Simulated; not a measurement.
## In2Pt: strain energy, fitted

In2Pt, Fm-3m, a = 6.477 Å. The structure is a COD entry; whether it is the stable form wasn't checked. The program: PBE, PAW, 420 eV, Γ-centred 8×8×6 mesh on 6 atoms, Gaussian smearing 0.10 eV; no spin polarisation. Series: biaxial strain in the a-b plane, c and atoms relaxed; x is the strain in per cent. The axes a, b, c are those of the computed cell (4.580, 4.580, 6.477 Å), along [1 1 0], [-1 1 0], [0 0 1] of the cell named above. y is the free energy over the unstrained cell, V0 = 22.641 Å³/atom.

```
x (%) y (meV/atom)
 -4.5             ?
 -3.0         16.17
 -1.5          4.21
  0.0          0.00
  1.5          2.62
  3.0         12.79
```

Question: Fit y = c2 x² + c3 x³ to the other rows, turn c2 into a modulus, and predict the missing energy.

Answer: Least squares on the rows shown. y = 1.6035 x² − 0.065254 x³. In eV per unit strain² c2 is 16.04; M is the biaxial modulus (E = M V0 ε²): 16.04 × 160.2 / (22.641) = 113 GPa. With a term in x⁴ added, the coefficient of x² becomes 1.487, 7 % less, which shows how far this figure hangs on the form. At x = -4.5 the fit asked for gives 38.42 meV/atom. The run gave 35.86 meV/atom, so the fit is 2.56 meV/atom too high, 7.1 % of the span of the series, against an rms of 0.43 meV/atom on the fitted rows. The row lies outside the fitted range. With a term in x⁴ added, a fit to the same known rows predicts 41.60 meV/atom, further off still.

Spin–orbit coupling is left out, which can shift energies with elements as heavy as these.

Wall time of the runs with 6 atoms in the input, where recorded: PBE single point, 30 s; PBE cell relaxation (5 runs), 2.1 to 2.5 min each. They ran on one thread (processor not recorded). Each time covers all that its run computed. The program was a development build.
